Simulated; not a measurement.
## Sc under changes of volume

One of the cells (25.002 Å³/atom); the others are scaled copies at fixed shape and fractional positions:

```xyz
2
Lattice="3.3090 0.0000 0.0000 -1.6545 2.8657 0.0000 0.0000 0.0000 5.2733" Properties=species:S:1:pos:R:3 pbc="T T T"
Sc    1.6545    0.9552    3.9550
Sc    0.0000    1.9105    1.3183
```

```yaml
Program: an electronic-structure code
Functional: r2SCAN
Potentials_or_basis: all-electron LAPW, scalar-relativistic
Cutoff: 167 eV (chosen from the basis error)
Basis_error_allowed: 0.001 eV/atom
k_mesh: 9 × 9 × 5
Occupations: fermi-dirac, width 0.05 eV
Spin: no spin polarisation
```

```csv
volume (Å³/atom),energy over the lowest point (meV/atom),pressure (GPa)
23.502,15.76,3.7
24.002,?,?
24.502,1.33,1.1
25.002,0.00,-0.1
25.502,2.09,-1.1
26.002,7.31,-2.1
26.502,15.43,-3.0
```

Problem. What does the run at 24.002 Å³/atom give?

Solution. Energy over the lowest point 6.48 meV/atom; pressure 2.3 GPa.

Worked out: A Birch-Murnaghan fit of order 3 (a polynomial in V^(-2/3)) to the other rows has its minimum at 24.94 Å³/atom with B0 = V·E''(V) = 56 GPa and B' = 3.6 at fixed shape and positions, which overstates the stiffness. It gives 6.47 meV/atom at 24.002 Å³/atom, against the run's 6.48, and -dE/dV = 2.3 GPa, against 2.3.

Energies are extrapolated to zero smearing.

Run times: 7 timed runs behind this (r2SCAN single point; inputs of 2 atoms) needed 6.4 to 6.8 s of wall time each (median 6.6 s), on one thread of Arm Neoverse V1. Launch command: `dft run input.yaml --threads 1 --pin off --max-ram 3072MiB --backend cpu --events-out ev --progress --plain --runs-dir out`. The hosts were shared, so the times are rough. The program was a development build.
